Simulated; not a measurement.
**Calculated with an electronic-structure code: PdCl2, settings compared**

Run with:

```bash
dft run input.yaml --threads 1 --pin off --max-ram 2560MiB --backend cpu --events-out ev --progress --plain --runs-dir out
```

Input:

```yaml
crystal:
  lattice:
    - [3.8716378, 0.0, 0.0]
    - [0.0, 3.39403418, 0.0]
    - [0.0, 0.0, 11.17795689]
  atoms:
    - { symbol: Pd, position: [0.0, 0.5, 0.0] }
    - { symbol: Pd, position: [0.5, 0.0, 0.5] }
    - { symbol: Cl, position: [0.173, 0.0, 0.132] }
    - { symbol: Cl, position: [0.327, 0.5, 0.632] }
    - { symbol: Cl, position: [0.673, 0.5, 0.368] }
    - { symbol: Cl, position: [0.827, 0.0, 0.868] }
  symmetry: { tolerance: 0.0003 }
kpoints:
  mp_grid: { grid: [5, 5, 2], shift: [0, 0, 0] }
magnetization:
  spin_polarized: false
scf:
  occupations: { method: fermi_dirac, width: 0.0246 }
hamiltonian:
  pseudopotentials: { kind: paw }
  xc: r2scan
basis:
  ecutwfc: 500
output:
  forces: true
  stress: true
  eigenvalues: true
```

Origin of the cell: a database entry, scaled a little.

Output of this run (shortened):

```
Pseudopotentials: kind: paw
Pseudopotential: Pd, paw, valence charge 18, recommended cutoff 500 eV (meta_gga), Pd.paw
Pseudopotential: Cl, paw, valence charge 7, recommended cutoff 500 eV (meta_gga), Cl.paw
Functional definition: r2SCAN
  exchange = r2scan_x(k0 = k0, k1 = k1, a1 = a1)
  correlation = r2scan_c
Crystal: 6 atoms, lattice volume = 146.884 Å³
Basis set: ecut = 500 eV, 3739 PW (Γ), exchange–correlation on 120×100×360 points (64 copies of the dense FFT grid, shifted against one another)
Bands: 39, of which v1, the nominal top of the filled ones, is band 32 counted from 1 (31 counted from 0)
Symmetry: 8 space group operations
Space group: Pnnm (ITA 58), of the structure as read, at distance tolerance 1.6e-3 Å
[… 7 lines left out …]
Initial density: superposition of atomic densities (neutral atoms: chi_scale 0, normalization atom), corrected by the library's trained network
Functional: x = r2scan, c = r2scan; τ floored in thin density (d = 2e-4 eV/Å³)
SCF iter   1: F=—  HF=-18309.318330 eV  Δρ=8.07e-3  dr2=3.21e-2  dr2_τ=1.52e-1  defer=3
SCF iter   2: F=—  HF=-18309.365789 eV  Δρ=4.17e-3  dr2=8.45e-3  dr2_τ=1.08e-3  defer=28
SCF iter   3: F=—  HF=-18309.366939 eV  Δρ=8.50e-4  dr2=1.31e-3  dr2_τ=1.48e-4  defer=10
SCF iter   4: F=—  HF=-18309.366796 eV  Δρ=4.03e-4  dr2=3.30e-4  dr2_τ=7.73e-6  defer=10
SCF iter   5: F=—  HF=-18309.366790 eV  Δρ=1.95e-4  dr2=8.73e-5  dr2_τ=8.02e-6  defer=10
SCF iter   6: F=—  HF=-18309.366795 eV  Δρ=7.39e-5  dr2=6.54e-6  dr2_τ=4.31e-7  defer=10
SCF iter   7: F=—  HF=-18309.366796 eV  Δρ=1.31e-5  dr2=3.79e-7  dr2_τ=1.11e-8  defer=10
SCF iter   8: F=-18309.366797 eV  HF=-18309.366797 eV  Δρ=3.04e-6  dr2=1.70e-8  dr2_τ=1.48e-9
SCF 1 converged in 8 iterations: F = -18309.366797 eV  dr2 = 1.70e-8
SCF converged after 8 iterations
Free energy (F): -18309.366797 eV
Harris-Foulkes:  -18309.366797 eV  (|F-HF|=1.71e-10)
Internal energy: -18309.366797 eV  (E = F + TS)
E sigma→0 (E₀):  -18309.366797 eV
Fermi energy:    4.972700 eV
--- Per-component energies (eV) ---
  E_band       = -898.619109
  E_kinetic    = 1664.446551
  E_local      = -8055.451298  (includes V_loc(G=0)·N_el)
  E_nonlocal   = 550.782703
  E_hartree    = 3275.164044
  E_xc         = -731.158146
  E_vxc        = -994.959180  (∫ρ·V_xc dr)
  E_paw        = -10209.915061  (= ΣΔE_a)
  E_vpaw       = -675.659195  (= ΣTr[D̂ρ^β])
  E_aug_tail   = 0.000380  (compensation charges beyond the density's cutoff)
  E_vtau       = 61.892390  (kinetic-family band-sum trace: ∫τ·v_τ [+ j·A + Jᵃ·Aᵃ] dr)
  E_ewald      = -4801.786170
  E_core_change = -1.449800  (= ΣΔE_core)
  E_smearing   = -0.000000  (= −TS)
  Σ components = -18309.366797   (vs F -18309.366797, Δ=0.00e0)
--- Forces (eV/Å), atoms counted from 1 ---
  atom   1  Pd     0.000000     0.000000     0.000000
  atom   2  Pd     0.000000    -0.000000     0.000000
  atom   3  Cl    -0.182457     0.000000    -0.396761
  atom   4  Cl     0.182457     0.000000    -0.396761
  atom   5  Cl    -0.182457     0.000000     0.396761
  atom   6  Cl     0.182457     0.000000     0.396761
  max |Σ_I F_I| component: 5.55e-17 eV/Å
--- Stress (GPa, compression-positive) ---
       -0.534799       0.000000       0.000000
        0.000000      -2.604056       0.000000
        0.000000       0.000000      -2.411197
  P = ⅓ Tr σ = -1.8500 GPa (-18.500 kbar)
```

The same input was run again with these changes:

1. `hamiltonian.xc` r2scan → pbesol
2. `hamiltonian.dispersion` default → d4
3. `accuracy` default → low
4. `scf.mixing.algorithm` default → msr1; `scf.mixing.beta` default → 0.5; `basis.ecutwfc` 500 → "14.7 Ry"

```
 run        end  SCF iterations  P (GPa)  max force component (eV/Å)  moment (μB)  ΔE(σ→0) (meV/atom)
base  converged               8    -1.85                       0.397            –                   0
   1  converged               8    -3.54                       0.682            –                   –
   2  converged               8    -2.47                       0.395            –                   –
   3  converged               8    -1.85                       0.397            –                0.00
   4  converged               8    -3.95                       0.727            –             4219.16
```

Energies are compared only where functional, datasets, charge and starting cell are the same.

Not properties of the system: run 4 (too coarse or loose: `basis.ecutwfc` = "14.7 Ry").

Run 4: the cutoff lies below the datasets' advice.

The base run took 7.6 s on 1 thread of Intel(R) Xeon(R) 6975P-C (Granite Rapids) (shared host), peak memory 0.74 GiB, from the program's own first density.
